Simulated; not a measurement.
NiS2: the effect of fixed moment

Crystal: NiS2.

```
Ni S
1.0
     1.65674    0.95652    6.14582
    -1.65674    0.95652    6.14582
     0.00000   -1.91303    6.14582
Ni S
1 2
Direct
  0.00000 0.00000 0.00000
  0.39734 0.39734 0.39734
  0.60266 0.60266 0.60266
```

Measurements of this composition are mostly on another form, of space group No. 205.

Alike in all runs:

* Program: an electronic-structure code
* Task: single point
* Functional: PBE
* Potentials or basis: built-in PAW
* Cutoff: 420 eV (not typed: the program's choice for these potentials)
* k mesh: 8 × 8 × 8
* Occupations: fermi-dirac, width 0.05 eV

One run gave: energy over the lowest run 379.2 meV/atom; pressure 5.8 GPa; largest force 0.89 eV/Å. Which fixed moment did it use?
A. 0.2
B. 2
C. 1.5
D. 0.5
E. 1.2

B.

```tsv
fixed moment	spin	starting moments	energy over the lowest run (meV/atom)	pressure (GPa)	largest force (eV/Å)
0	collinear spin, program default start	-	0.0	1.9	0.04
0.2	collinear spin, ferromagnetic start	[0.2, 0.0, 0.0] μB	14.9	1.8	0.12
0.5	collinear spin, ferromagnetic start	[0.5, 0.0, 0.0] μB	53.3	1.9	0.28
0.8	collinear spin, ferromagnetic start	[0.8, 0.0, 0.0] μB	107.1	2.4	0.36
1	collinear spin, ferromagnetic start	[1.0, 0.0, 0.0] μB	148.5	2.8	0.42
1.2	collinear spin, ferromagnetic start	[1.2, 0.0, 0.0] μB	191.9	3.3	0.52
1.5	collinear spin, ferromagnetic start	[1.5, 0.0, 0.0] μB	259.4	4.1	0.69
2	collinear spin, ferromagnetic start	[2.0, 0.0, 0.0] μB	379.2	5.8	0.89
```

Caveats: the total moment is fixed, so each spin has its own Fermi level; the thresholds are loose for stress; a cell with one magnetic atom can't hold antiferromagnetic order, which such compounds often take (some runs).

Timing: 8 timed runs behind this (PBE single point; inputs of 3 atoms) took 4.5 to 11 s of wall time each (median 6.7 s), on 2 threads of Arm Neoverse V1. Launch command: `dft run input.yaml --threads 2 --pin off --max-ram 5632MiB --backend cpu --events-out ev --progress --plain --runs-dir out`. The hosts were shared, and the program was a development build.
